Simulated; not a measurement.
## GaN (F-43m), stationary points along a deformation path

The calculation used DFT PBE, scalar-relativistic, plane waves, PAW. Settings: plane waves to 420 eV, k-mesh 12×12×12 (Γ-centred), Gaussian smearing 0.05 eV. No spin polarisation. Energies are free energies at this smearing, counted from the undisturbed cell; pressure is positive in compression.

The undisturbed cell (relaxed at this level; this zinc-blende form isn't the usual structure):

```xyz
2
Lattice="0.0000 2.2742 2.2742 2.2742 0.0000 2.2742 2.2742 2.2742 0.0000" Properties=species:S:1:pos:R:3 pbc="T T T"
Ga    0.0000    0.0000    0.0000
N     3.4114    3.4114    3.4114
```

At fixed volume and fractional coordinates, lengths along (0.577, 0.577, 0.577) are scaled against those across it; ρ is that ratio over its starting value. V = 11.763 Å³/atom. Δσ is the stress along the axis less the mean stress across it (compression positive).

| ρ | ΔE (meV/atom) | Δσ (GPa) | space group |
| --- | --- | --- | --- |
| 0.500 | 6980.9 | 526.54 | R3m |
| 0.600 | 3257.8 | 315.05 | R3m |
| 0.710 | 1284.3 | 172.86 | R3m |
| 0.850 | 253.8 | 67.44 | R3m |
| 0.930 | 47.6 | 27.44 | R3m |
| 1.000 | 0.0 | 0.00 | F-43m |
| 1.080 | 48.7 | -25.25 | R3m |
| 1.200 | 256.9 | -54.56 | R3m |
| 1.410 | 827.5 | -86.42 | R3m |
| 1.700 | 1667.5 | -93.08 | R3m |
| 2.000 | 2397.3 | -87.36 | R3m |

**Question.** How does the stress give the slope of the energy, and where is the energy stationary?

**Answer.** Along the path d ln(length) is 2/3 d ln ρ on the axis and −1/3 d ln ρ across it, so dE/d ln ρ = −(2/3) V Δσ: the energy falls with ρ where Δσ is positive. Δσ vanishes or changes sign at ρ = 1.000 (F-43m), a minimum at 0.0 meV/atom. Pairs of stationary points between two samples would go unseen, and could change a minimum read from distant neighbours into a maximum. At ρ = 1.000 the cell is cubic, where symmetry alone makes the stress isotropic and the slope zero.

**Question.** Which shear constant sets the curvature at ρ = 1?

**Answer.** For a cubic crystal E/V = (2/3) C (ln ρ)² with C = C44, so Δσ = −2C ln ρ. The parabola of Δσ against ln ρ through ρ = 0.930, 1 and 1.080 gives C ≈ 177 GPa with the ions clamped, rough because the steps are large.

Forces appear on the atoms along this scan, and letting them relax would lower the energy and soften the response. The gap closes along the scan, which can put kinks into the curve.

Cost: 11 runs of about 0.5 core-minutes in all, on Intel Xeon 6975P-C (Granite Rapids) (shared hosts).